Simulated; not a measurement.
# W₂N: energy along a strain

W₂N, P-3m1, a = 2.802 Å, c = 17.452 Å (as given, not relaxed at this level: 0.2 GPa, forces to 0.06 eV/Å). The structure is a Materials Project entry; whether it is the stable form wasn't checked. The program: PBEsol, PAW, 420 eV, Γ-centred 18×18×4 mesh on 9 atoms, Gaussian smearing 0.15 eV; no spin polarisation. Cell vectors (Å): 2.802 0.000 0.000; -1.401 2.427 0.000; 0.000 0.000 17.452. The cell is strained by x per cent times the pattern (1 -1 0 0 0 0) in the order xx yy zz yz xz xy (engineering shears), with fractional coordinates held. y is the free energy over the start, V0 = 13.189 Å³/atom.

| x (%) | y (meV/atom) |
| --- | --- |
| -4.00 | 22.96 |
| -3.00 | ? |
| -2.00 | 5.63 |
| 0.00 | 0.00 |
| 1.00 | 1.34 |
| 2.00 | 5.23 |
| 3.00 | 11.36 |
| 4.00 | 19.99 |

Question: Fit y = c1 x + c2 x² + c3 x³ to the other rows, get the stiffness along the pattern, and predict the missing energy.

Answer: Least squares on the rows shown. y = −0.018926 x + 1.3421 x² − 0.022193 x³. The clamped-ion stiffness p·C·p = 2 × 13.42 eV × 160.2 / 13.189 Å³ = 326 GPa (second derivative at the start, which stands under stress). At x = -3.00 the fit asked for gives 12.73 meV/atom. The run gave 12.59 meV/atom, so the fit is 0.14 meV/atom too high, a small miss on the scale of the series.

The cell has an odd number of electrons and ran without spin polarisation, so a magnetic or disproportionated state may lie lower. Spin–orbit coupling is left out, which can shift energies with elements as heavy as these.

Time and hardware: 8 of the runs behind this (PBEsol single point; inputs of 9 atoms) took 33 to 38 s of wall time each (median 37 s), on 2 threads of Intel Xeon 6975P-C (Granite Rapids) or Intel Xeon Platinum 8375C (Ice Lake). Launch command: `dft run input.yaml --threads 2 --pin off --max-ram 5120MiB --backend cpu --events-out ev --progress --plain --runs-dir out`. The hosts were shared, so the times are rough. The program was a development build.
